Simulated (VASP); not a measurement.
# HgSe (F-43m) in VASP: settings compared, part 2 of 2

VASP 6.6.1.

## 3. Relaxation of cell and atoms, PBE+D3(BJ)

Input file INCAR:

```
PREC = Accurate
ENCUT = 600
EDIFF = 1E-7
ISMEAR = -1
SIGMA = 0.05
LREAL = F
LASPH = T
NELM = 100
ALGO = Normal
ISIF = 3
LWAVE = F
LCHARG = F
GGA = PE
IVDW = 12
IBRION = 2
NSW = 40
EDIFFG = -0.02
```

Input file KPOINTS:

```
Automatic mesh
0
Gamma
  8 8 8
```

Input file POSCAR:

```
HgSe
1.0
    0.0000000000      3.0390000000      3.0390000000
    3.0390000000      0.0000000000      3.0390000000
    3.0390000000      3.0390000000      0.0000000000
Hg Se
1 1
Direct
    0.0000000000      0.0000000000      0.0000000000
    0.7500000000      0.7500000000      0.7500000000
```

Potentials or basis: VASP PAW PBE potentials, release 64 (Hg, Se).

Launch:

```bash
cat potpaw_PBE.64/Hg/POTCAR potpaw_PBE.64/Se/POTCAR > POTCAR
mpirun -np 1 vasp_std > vasp.out
```

Run time: 31 s. Hardware: 1 thread of Intel Xeon 6975P-C (Granite Rapids), shared host; peak memory 0.23 GiB.

Results (log left out):

```
Free energy                            : -4.7066 eV
Relaxed volume                         : 29.55 Å³/atom
Relaxed cell                           : a = 4.372 Å, b = 4.372 Å, c = 4.372 Å, α = 60.00°, β = 60.00°, γ = 60.00°
Space group after relaxing (to 0.05 Å) : F-43m (No. 216)
Energy gained by relaxing              : 12.6 meV/atom
Ionic steps                            : 3
Pressure after relaxing                : 0.0 GPa
Band gap on the k mesh                 : none (metal or under the smearing width)
Dispersion energy per atom             : -0.317 eV
```

Step by step:
| step | energy change (eV) | largest force (eV/Å) | pressure (GPa) | volume (Å³) |
| --- | --- | --- | --- | --- |
| 1 | 0.0000 | 0.0000 | 2.86 | 56.13 |
| 2 | -0.0217 | 0.0000 | -0.92 | 60.30 |
| 3 | -0.0252 | 0.0000 | 0.01 | 59.11 |

Final structure:
```
CELL_PARAMETERS angstrom
0.00000 3.09171 3.09171
3.09171 0.00000 3.09171
3.09171 3.09171 0.00000
ATOMIC_POSITIONS crystal
Hg 0.00000 0.00000 0.00000
Se 0.75000 0.75000 0.75000
```

Levels at points of the mesh, in eV from the Fermi level:
```
           k point  band 7  band 8  band 9  band 10  band 11  band 12
(0.00, 0.00, 0.00)   -1.06   -0.06   -0.06    -0.06     5.49     5.49
(0.50, 0.00, 0.00)   -5.24   -0.94   -0.94     1.05     6.21     6.21
(0.50, 0.50, 0.00)   -4.91   -2.16   -2.16     2.67     3.05     8.31
```

Caveat: pairwise dispersion overbinds metals, which lowers pressure and volume. Zero-point motion and thermal expansion aren't in these numbers.

## 4. Relaxation of cell and atoms, PBE+D4

Input file INCAR:

```
SYSTEM = HgSe
PREC = Accurate ; ENCUT = 600
EDIFF = 1E-6 ; ISMEAR = -1
SIGMA = 0.05 ; LREAL = .FALSE.
LASPH = .TRUE. ; NELM = 60
ALGO = Normal ; ISIF = 3
LWAVE = .FALSE. ; LCHARG = .FALSE.
GGA = PE ; IVDW = 13
IBRION = 2 ; NSW = 40
EDIFFG = -0.01
```

Input file KPOINTS:

```
regular mesh
0
G
  8 8 8
  0 0 0
```

POSCAR is that of step 3.

Launch:

```bash
cat potpaw_PBE.64/Hg/POTCAR potpaw_PBE.64/Se/POTCAR > POTCAR
mpirun -np 1 vasp_std > vasp.out
```

It took 28 s on 1 thread of Intel Xeon 6975P-C (Granite Rapids), shared host; peak memory 0.22 GiB.

It converged, with:

```yaml
Free_energy: -4.7315 eV
Relaxed_volume: 29.55 Å³/atom
Relaxed_cell: a = 4.372 Å, b = 4.372 Å, c = 4.372 Å, α = 60.00°, β = 60.00°, γ = 60.00°
Space_group_after_relaxing_to_0.05_Å: F-43m (No. 216)
Energy_gained_by_relaxing: 12.7 meV/atom
Ionic_steps: 3
Pressure_after_relaxing: 0.0 GPa
Band_gap_on_the_k_mesh: none (metal or under the smearing width)
Dispersion_energy_per_atom: -0.329 eV
```

Step by step:
| step | energy change (eV) | largest force (eV/Å) | pressure (GPa) | volume (Å³) |
| --- | --- | --- | --- | --- |
| 1 | 0.0000 | 0.0000 | 2.89 | 56.13 |
| 2 | -0.0216 | 0.0000 | -0.95 | 60.35 |
| 3 | -0.0254 | 0.0000 | 0.01 | 59.10 |

Final structure:
```yaml
crystal:
  lattice:
    - [0.00000, 3.09164, 3.09164]
    - [3.09164, 0.00000, 3.09164]
    - [3.09164, 3.09164, 0.00000]
  atoms:
    - { symbol: Hg, position: [0.00000, 0.00000, 0.00000] }
    - { symbol: Se, position: [0.75000, 0.75000, 0.75000] }
```

Levels at points of the mesh, in eV from the Fermi level:
| k point | band 6 | band 7 | band 8 | band 9 | band 10 | band 11 | band 12 | band 13 |
| --- | --- | --- | --- | --- | --- | --- | --- | --- |
| (0.00, 0.00, 0.00) | -6.28 | -1.06 | -0.06 | -0.06 | -0.06 | 5.49 | 5.49 | 5.49 |
| (0.50, 0.00, 0.00) | -6.00 | -5.24 | -0.94 | -0.94 | 1.05 | 6.21 | 6.21 | 6.84 |
| (0.50, 0.50, 0.00) | -5.96 | -4.91 | -2.16 | -2.16 | 2.67 | 3.05 | 8.31 | 9.55 |

Caveat: pairwise dispersion overbinds metals, which lowers pressure and volume.

## 5. Relaxation of cell and atoms, PBE+rVV10

Input file INCAR:

```
PREC = Accurate
ENCUT = 600
EDIFF = 1E-7
ISMEAR = -1
SIGMA = 0.05
LREAL = F
LASPH = T
NELM = 80
ALGO = Normal
ISIF = 3
LWAVE = F
LCHARG = F
GGA = PE
LUSE_VDW = T
IVDW_NL = 2
BPARAM = 10.0
CPARAM = 0.0093
IBRION = 2
NSW = 40
EDIFFG = -0.005
```

Input file KPOINTS:

```
regular mesh
0
Gamma
  8 8 8
```

POSCAR is that of step 4.

Launch:

```bash
cat potpaw_PBE.64/Hg/POTCAR potpaw_PBE.64/Se/POTCAR > POTCAR
mpirun -np 1 vasp_std > vasp.out
```

Wall time 2.4 min (1 thread of Intel Xeon 6975P-C (Granite Rapids), shared host); peak memory 0.39 GiB.

Results (log left out):

- Free energy: -3.4465 eV
- Relaxed volume: 30.15 Å³/atom
- Relaxed cell: a = 4.402 Å, b = 4.402 Å, c = 4.402 Å, α = 60.00°, β = 60.00°, γ = 60.00°
- Space group after relaxing (to 0.05 Å): F-43m (No. 216)
- Energy gained by relaxing: 24.2 meV/atom
- Ionic steps: 3
- Pressure after relaxing: 0.0 GPa
- Band gap on the k mesh: none (metal or under the smearing width)

Step by step:
```
step  energy change (eV)  largest force (eV/Å)  pressure (GPa)  volume (Å³)
   1              0.0000                0.0000            3.99        56.13
   2             -0.0420                0.0000           -1.20        62.01
   3             -0.0485                0.0000            0.01        60.30
```

Final structure:
```
Hg Se
1.0
     0.00000    3.11247    3.11247
     3.11247    0.00000    3.11247
     3.11247    3.11247    0.00000
Hg Se
1 1
Direct
  0.00000 0.00000 0.00000
  0.75000 0.75000 0.75000
```

Levels at points of the mesh, in eV from the Fermi level:
| k point | band 6 | band 7 | band 8 | band 9 | band 10 | band 11 | band 12 | band 13 |
| --- | --- | --- | --- | --- | --- | --- | --- | --- |
| (0.00, 0.00, 0.00) | -6.20 | -1.13 | -0.06 | -0.06 | -0.06 | 5.48 | 5.48 | 5.48 |
| (0.50, 0.00, 0.00) | -5.93 | -5.13 | -0.91 | -0.91 | 1.00 | 6.17 | 6.17 | 6.66 |
| (0.50, 0.50, 0.00) | -5.89 | -4.83 | -2.09 | -2.09 | 2.61 | 2.98 | 8.10 | 9.41 |

Caveat: pairwise dispersion overbinds metals, which lowers pressure and volume. Spin-orbit coupling is left out, which matters for the levels of Hg.

## 6. Relaxation of cell and atoms, PBE+TS

Input file INCAR:

```
PREC = Accurate ; ENCUT = 600
EDIFF = 1E-6 ; ISMEAR = -1
SIGMA = 0.05 ; LREAL = False
LASPH = True ; NELM = 100
ALGO = Normal ; ISIF = 3
LWAVE = False ; LCHARG = False
GGA = PE ; IVDW = 2
IBRION = 2 ; NSW = 60
EDIFFG = -0.01
```

Input file KPOINTS:

```
Automatic mesh
0
Gamma
  8 8 8
```

POSCAR is that of step 5.

Potentials or basis: VASP PAW PBE potentials, release 64 (Hg, Se).

Launch:

```bash
cat potpaw_PBE.64/Hg/POTCAR potpaw_PBE.64/Se/POTCAR > POTCAR
mpirun -np 1 vasp_std > vasp.out
```

Wall time 34 s (1 thread of Intel Xeon 6975P-C (Granite Rapids), shared host); peak memory 0.22 GiB.

The run converged. Its results:

* Free energy: -4.5732 eV
* Relaxed volume: 29.58 Å³/atom
* Relaxed cell: a = 4.373 Å, b = 4.373 Å, c = 4.373 Å, α = 60.00°, β = 60.00°, γ = 60.00°
* Space group after relaxing (to 0.05 Å): F-43m (No. 216)
* Energy gained by relaxing: 13.7 meV/atom
* Ionic steps: 3
* Pressure after relaxing: 0.0 GPa
* Band gap on the k mesh: none (metal or under the smearing width)
* Hirshfeld charges: Hg +0.20; Se -0.20 e
* Dispersion energy per atom: -0.250 eV

Step by step:
| step | energy change (eV) | largest force (eV/Å) | pressure (GPa) | volume (Å³) |
| --- | --- | --- | --- | --- |
| 1 | 0.0000 | 0.0000 | 3.04 | 56.13 |
| 2 | -0.0221 | 0.0000 | -1.18 | 60.58 |
| 3 | -0.0273 | 0.0000 | -0.05 | 59.15 |

Final structure:
```cif
data_structure
_symmetry_space_group_name_H-M 'P 1'
_symmetry_Int_Tables_number 1
_cell_length_a 4.3734
_cell_length_b 4.3734
_cell_length_c 4.3734
_cell_angle_alpha 60.000
_cell_angle_beta 60.000
_cell_angle_gamma 60.000
_cell_volume 59.15
loop_
_atom_site_label
_atom_site_type_symbol
_atom_site_fract_x
_atom_site_fract_y
_atom_site_fract_z
_atom_site_occupancy
Hg1 Hg 0.00000 0.00000 0.00000 1
Se1 Se 0.75000 0.75000 0.75000 1
```

Levels at points of the mesh, in eV from the Fermi level:
```csv
k point,band 7,band 8,band 9,band 10,band 11,band 12
"(0.00, 0.00, 0.00)",-1.06,-0.06,-0.06,-0.06,5.49,5.49
"(0.50, 0.00, 0.00)",-5.23,-0.94,-0.94,1.05,6.21,6.21
"(0.50, 0.50, 0.00)",-4.91,-2.15,-2.15,2.67,3.05,8.30
```

Caveat: atom-pairwise D2, TS and ULG terms overbind metals; pairwise dispersion overbinds metals, which lowers pressure and volume.

## 7. The reference run

An earlier run on the cell as given: functional PBEsol; potentials or basis VASP PAW PBE potentials, release 64 (Hg, Se); cutoff 520 eV; k mesh 8 × 8 × 8; occupations fermi-dirac, width 0.05 eV; no spin polarisation.

* Pressure: 1.8 GPa
* Band gap on the k mesh: none (metal or under the smearing width)

## 8. Overview

```csv
task,level,cell,cutoff (eV),ladder,gap on the mesh (eV),pressure (GPa),relaxed volume (Å³/atom)
relaxation of cell and atoms,PBE+D3,relaxed,600,-,none,0.0,29.37
relaxation of cell and atoms,PBE+D3(BJ),relaxed,600,-,none,0.0,29.55
relaxation of cell and atoms,PBE+D4,relaxed,600,-,none,0.0,29.55
relaxation of cell and atoms,PBE+rVV10,relaxed,600,-,none,0.0,30.15
relaxation of cell and atoms,PBE+TS,relaxed,600,-,none,0.0,29.58
single point,PBEsol,as given,520,free,none,1.8,-
```

Alike in all rows: potentials or basis VASP PAW PBE potentials, release 64 (Hg, Se); no spin polarisation; k mesh 8 × 8 × 8; smearing fermi-dirac 0.05 eV.

Caveats: pairwise dispersion overbinds metals, which lowers pressure and volume (some runs); atom-pairwise D2, TS and ULG terms overbind metals (some runs); the PAW data sets were made with another functional, which shifts forces and pressure a little (some runs).

Total energies depend on the potentials used, so only differences within one code and one set of settings carry meaning.
